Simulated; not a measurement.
## Compressing B$_{2}$O$_{3}$: a fit and a missing row

B$_{2}$O$_{3}$, Cmc2_1, a = 7.826 Å, b = 4.624 Å, c = 4.134 Å. The structure is a COD entry; whether it is the stable form wasn't checked. The program: PBEsol, PAW, 420 eV, Γ-centred 6×6×6 mesh on 10 atoms, Gaussian smearing 0.02 eV; no spin polarisation. Shape and atoms are relaxed at each volume; pressure is positive in compression.

```tsv
V (Å³/atom)	P (GPa)
6.583	?
6.808	16.57
7.032	10.45
7.257	4.99
7.481	0.01
7.705	-4.63
7.930	-9.01
8.229	-14.50
```

Problem. Take V0 = 7.481 Å³/atom, count pressures from its P0 = 0.01 GPa, fit the third-order Birch–Murnaghan form to the other rows, and predict the missing pressure.

Solution. With the Eulerian strain f = ½[(V0/V)^(2/3) − 1] and y = (P − P0)/[3f(1 + 2f)^(5/2)], the form is the line y = B0 + 1.5 B0 (B0′ − 4) f. Rows (f, y): 0.03243, 145.5; 0.02106, 149.0; 0.01024, 154.1; -0.00974, 166.8; -0.01906, 173.8; -0.03078, 184.2. Means f = 0.0006917, y = 162.23; Σ(Δf)² = 0.003003, ΣΔfΔy = -1.846; the slope is their ratio. y = 162.7 − 614.7 f GPa, so B0 = 162.7 GPa and B0′ = 4 + 2 × (-614.7)/(3 × 162.7) = 1.48. At V = 6.583, f = 0.04449, y = 135.35 and P = 22.37 GPa. The run gave 23.60 GPa, so the fit is 1.23 GPa too low, 3.2 % of the span of the series, against an rms of 0.16 GPa on the fitted rows. The row lies outside the fitted range. The points of y bend away from a line: a fourth-order term fitted to them gives P = 23.59 GPa at this row's volume (the line 22.37, the run 23.60). A B0′ outside 2 to 8 is unusual except in layered or molecular crystals, and here it hangs on few rows.

Cost: 8 runs of about 15 core-minutes in all, on Intel Xeon Platinum 8259CL (Skylake/Cascade Lake) (shared hosts).